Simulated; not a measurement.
# PIr2: a single-point run

Aim: a sound single-point run of PIr2. The structure is shown as the input types it.

Program: an electronic-structure code. Level of theory: DFT, PBE, all-electron LAPW, scalar-relativistic. These are calculated values, not measurements.

**1. The structure to begin with**

Symmetry: Fm-3m, No. 225, cubic system. The conventional cell has a = 5.535 Å, b = 5.535 Å, c = 5.535 Å, α = 90.00°, β = 90.00°, γ = 90.00°. P (site symmetry m-3m) is surrounded by 8 Ir at 2.40 Å. Ir (site symmetry -43m) is surrounded by 4 P at 2.40 Å.

Coordinates:

```
P Ir
1.0
     0.00000    2.76750    2.76750
     2.76750    0.00000    2.76750
     2.76750    2.76750    0.00000
P Ir
1 2
Direct
  0.00000 0.00000 0.00000
  0.25000 0.25000 0.25000
  0.75000 0.75000 0.75000
```

**2. The calculation**

Contents of input.yaml:

```yaml
crystal:
  lattice:
    - [0.0, 2.7675, 2.7675]
    - [2.7675, 0.0, 2.7675]
    - [2.7675, 2.7675, 0.0]
  atoms:
    - { symbol: P, position: [0.0, 0.0, 0.0] }
    - { symbol: Ir, position: [0.25, 0.25, 0.25] }
    - { symbol: Ir, position: [0.75, 0.75, 0.75] }
kpoints:
  mp_grid: { grid: [1, 1, 1] }
  band_path:
    path:
      - [0.0, 0.0, 0.0]
      - [0.5, 0.0, 0.5]
      - [0.625, 0.25, 0.625]
      - [0.375, 0.375, 0.75]
      - [0.0, 0.0, 0.0]
      - [0.5, 0.5, 0.5]
      - [0.5, 0.25, 0.75]
      - [0.5, 0.0, 0.5]
    npoints: 14
scf:
  occupations: { method: fermi_dirac, width: 0.05 }
  max_iter: 100
hamiltonian:
  xc: pbe
  pseudopotentials: { kind: all_electron, lapw: { basis_error: 0.001 } }
output:
  forces: true
  stress: true
  eigenvalues: true
  populations: true
```

The run is started by

```bash
$ dft run input.yaml --threads 1 --pin off --max-ram 3072MiB --backend cpu --events-out ev --progress --plain --runs-dir out
```

What happens when this is run?

This run ends as converged. It gives a pressure of 87 GPa, which is large; a structure far from rest gives such values too, whatever the setting.

The suspect setting: kpoints.mp_grid.grid is [1, 1, 1]. Band dispersion is ignored when only one k-point is used.

To check: set kpoints.mp_grid.grid to [11, 11, 11].

Of two timed runs behind this (inputs of 3 atoms), the shorter needed 45 s of wall time and the longer 2.1 min, on one thread (processor not recorded). The program was a development build.
